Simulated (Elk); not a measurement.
MgS (Niningerite):

```xyz
2
Lattice="0.0000 2.6016 2.6016 2.6016 0.0000 2.6016 2.6016 2.6016 0.0000" Properties=species:S:1:pos:R:3 pbc="T T T"
S     2.6016    2.6016    2.6016
Mg    0.0000    0.0000    0.0000
```

Base run:

| Quantity | Value |
| --- | --- |
| Program | Elk 11.2.3 (patched build) |
| Functional | PBE |
| Potentials or basis | APW+lo |
| rgkmax | 8 |
| k mesh | 9 × 9 × 9 |
| Occupations | fermi-dirac, width 0.05 eV |
| Spin | no spin polarisation |

Its results: band gap on the k mesh 2.92 eV, indirect (least direct gap 3.72 eV).

Question: The run is repeated on the same cell with these changes: functional from PBE to PBEsol. What comes out?

Answer: Band gap on the k mesh 2.84 eV, indirect (least direct gap 3.60 eV).

Caveats: the mesh misses the band edges, which the band path finds closer together.

Wall-clock times with 2 atoms in the input: PBEsol band structure, 8.3 s; PBE band structure, 8.4 s. They ran on 2 threads of Intel Xeon Platinum 8581C (Emerald Rapids). This isn't a like-for-like benchmark. The hosts were shared with other jobs.
